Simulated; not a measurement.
A first try at a calculation of the elastic constants of PbSe, space group Pm-3m, using the program's Python interface.

`pbse.py`:
```python
"""Stiffness tensor and moduli of PbSe."""

import dft as az
import numpy as np

cell = (
    az.Lattice.from_parameters(3.784322, 3.784322, 3.784322, alpha=90.0, beta=90.0, gamma=90.0)
    .atom("Pb", (0.0, 0.0, 0.0))
    .atom("Se", (0.5, 0.5, 0.5))
)

model = cell.calculation()
model = model.functional("pbesol")
model = model.basis(21 * az.Ha)
model = model.occupations("fixed")
model = model.scf(tolerance=1e-10).kpoints(6, 6, 6)
outcome = model.elastic("clamped_ion").run(threads=1)
elastic = outcome.elastic

print(np.array2string(np.round(elastic.c_gpa, 1) + 0.0, suppress_small=True))
print("Voigt stress of the unstrained cell (GPa, tension positive):", np.round(elastic.sigma0_gpa, 3) + 0.0)
print("smallest eigenvalue of C:", round(elastic.stability.min_eigenvalue_gpa, 1), "GPa; tensor positive definite:", elastic.stability.min_eigenvalue_gpa > 0)
# averaged moduli need a positive definite tensor
if elastic.stability.min_eigenvalue_gpa > 0:
    m = elastic.moduli
    print(f"K = {m.k_hill_gpa:.1f}, G = {m.g_hill_gpa:.1f}, E = {m.youngs_gpa:.1f} GPa, Poisson ratio {m.poisson:.3f}, K/G = {m.k_hill_gpa / m.g_hill_gpa:.2f}")
```

```console
$ python pbse.py
RunWarning: iter 1: σ=0 fill of 15 bands saw a band overlap (occupied 9.5636 eV > unoccupied 8.7173 eV) — on an unconverged iterate often a transient of an unconverged empty band; one that stands at [...]
RunWarning: the bands overlap at the fill by count (15 filled at each k-point of a channel): the highest filled level, 9.568801 eV at k-index 10, stands 0.8590 eV over the lowest empty one, 8.709756 [...]
[[103.   20.2  20.2   0.    0.    0. ]
 [ 20.2 103.   20.2   0.    0.    0. ]
 [ 20.2  20.2 103.    0.    0.    0. ]
 [  0.    0.    0.    5.6   0.    0. ]
 [  0.    0.    0.    0.    5.6   0. ]
 [  0.    0.    0.    0.    0.    5.6]]
Voigt stress of the unstrained cell (GPa, tension positive): [2.462 2.462 2.462 0.    0.    0.   ]
smallest eigenvalue of C: 5.6 GPa; tensor positive definite: True
K = 47.8, G = 14.2, E = 38.9 GPa, Poisson ratio 0.365, K/G = 3.36
```
(Warnings from the package without file and line, shortened, repeats left out.)

The script ran to its end, but the result can't be trusted. Why?

The fault: fixed occupations, though the bands overlap at this level of theory. The change:

The script, `pbse.py`:
```python
"""Stiffness tensor and moduli of PbSe."""

import dft as az
import numpy as np

cell = (
    az.Lattice.from_parameters(3.784322, 3.784322, 3.784322, alpha=90.0, beta=90.0, gamma=90.0)
    .atom("Pb", (0.0, 0.0, 0.0))
    .atom("Se", (0.5, 0.5, 0.5))
)

model = cell.calculation()
model = model.functional("pbesol")
model = model.basis(21 * az.Ha)
model = model.occupations("fermi_dirac", width=0.05)
model = model.scf(tolerance=1e-10).kpoints(6, 6, 6)
outcome = model.elastic("clamped_ion").run(threads=1)
elastic = outcome.elastic

print(np.array2string(np.round(elastic.c_gpa, 1) + 0.0, suppress_small=True))
print("Voigt stress of the unstrained cell (GPa, tension positive):", np.round(elastic.sigma0_gpa, 3) + 0.0)
print("smallest eigenvalue of C:", round(elastic.stability.min_eigenvalue_gpa, 1), "GPa; tensor positive definite:", elastic.stability.min_eigenvalue_gpa > 0)
# averaged moduli need a positive definite tensor
if elastic.stability.min_eigenvalue_gpa > 0:
    m = elastic.moduli
    print(f"K = {m.k_hill_gpa:.1f}, G = {m.g_hill_gpa:.1f}, E = {m.youngs_gpa:.1f} GPa, Poisson ratio {m.poisson:.3f}, K/G = {m.k_hill_gpa / m.g_hill_gpa:.2f}")
```

With that change:

Running `python pbse.py` prints:
```text
[[69.9 25.9 25.9  0.   0.   0. ]
 [25.9 69.9 25.9  0.   0.   0. ]
 [25.9 25.9 69.9  0.   0.   0. ]
 [ 0.   0.   0.   7.8  0.   0. ]
 [ 0.   0.   0.   0.   7.8  0. ]
 [ 0.   0.   0.   0.   0.   7.8]]
Voigt stress of the unstrained cell (GPa, tension positive): [3.19 3.19 3.19 0.   0.   0.  ]
smallest eigenvalue of C: 7.8 GPa; tensor positive definite: True
K = 40.6, G = 12.0, E = 32.8 GPa, Poisson ratio 0.365, K/G = 3.38
```

Reading the output:
- For a metal this k-point mesh is coarse: on a finer one energies can move by several to tens of meV an atom and pressures by half a GPa or more, differences at one mesh by less.
- A positive definite tensor excludes instabilities under uniform strain alone; phonons elsewhere in the zone can still be imaginary.
- The cell stands under -3.2 GPa at these settings.
- Spin-orbit coupling, which matters for elements this heavy, is left out.
- This cell is a computed structure, which may not be the phase found in nature.
- The constants belong to the cell that was strained; where it wasn't relaxed first it may be under stress.
- Hardware and time: 30 s on 1 thread of Arm Neoverse V1, on a shared host, peak memory 0.46 GiB.

(A comment or docstring line of the script was reworded after the run, the code is as it ran.)
